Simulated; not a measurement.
Crystal: Ta2O5.

```
Ta O
1.0
     3.84141    0.00000    0.00000
     0.00000    3.86272    0.00000
    -1.81894    0.00000    6.52896
Ta O
2 5
Direct
  0.35047 0.00000 0.20869
  0.64953 0.00000 0.79131
  0.50000 0.00000 0.50000
  0.81024 0.00000 0.12938
  0.18976 0.00000 0.87062
  0.33788 0.50000 0.20167
  0.66212 0.50000 0.79833
```

The cell comes from a database or a generator and needn't be the stable form of this composition.

| Quantity | Value |
| --- | --- |
| Program | unnamed code |
| Task | relaxation of cell and atoms |
| Functional | PBEsol |
| Potentials or basis | built-in PAW |
| Cutoff | 420 eV (not typed: the program's choice for these potentials) |
| k mesh | 7 × 7 × 4 |
| Occupations | fermi-dirac, width 0.05 eV |
| Spin | no spin polarisation |
| Hubbard terms | Ta d U = 6.2 eV |

At the start: volume 13.84 Å³/atom.

How do energy, volume and symmetry change on relaxing?

It ends after 9 steps and the volume is 13.98 Å³/atom (+1.0 %); space group Cmmm (No. 65, to 0.05 Å).

Step by step:
```tsv
step	energy change (eV)	largest force (eV/Å)	volume (Å³)
1	0.0000	0.2038	96.88
2	-0.0073	0.1176	97.83
3	-0.0094	0.0497	97.86
4	-0.0098	0.1024	97.81
5	-0.0104	0.0442	97.78
6	-0.0106	0.0020	97.80
7	-0.0151	0.0020	97.80
8	-0.0150	0.0005	97.84
9	-0.0152	0.0006	97.84
```

Final structure:
```
Ta O
1.0
     3.87634    0.00000   -0.02787
     0.00000    3.86863    0.00000
    -1.88286    0.00000    6.53769
Ta O
2 5
Cartesian
  0.9792 0.0000 1.3444
  1.0143 0.0000 5.1654
  0.9967 0.0000 3.2549
  2.9131 0.0000 0.8116
  -0.9196 0.0000 5.6982
  0.9770 1.9343 1.3047
  1.0165 1.9343 5.2051
```

Caveat: the plane-wave basis is chosen anew once the cell has moved, so the energies of steps on either side of that aren't comparable; the pressure holds a Pulay correction of +0.6 GPa for the finite cutoff; the PAW data sets come from PBE, with cores solved anew for the run's functional, which leaves a small shift of forces and pressure.

Run time: the PBEsol+U cell relaxation behind this (7 atoms in its input) took 27 s of wall time on 4 threads of Arm Neoverse V2, with a peak memory of 0.63 GiB. Command: `dft run input.yaml --threads 4 --pin off --max-ram 11264MiB --backend cpu --events-out ev --progress --plain --runs-dir out`. The host was shared, and the program was a development build.
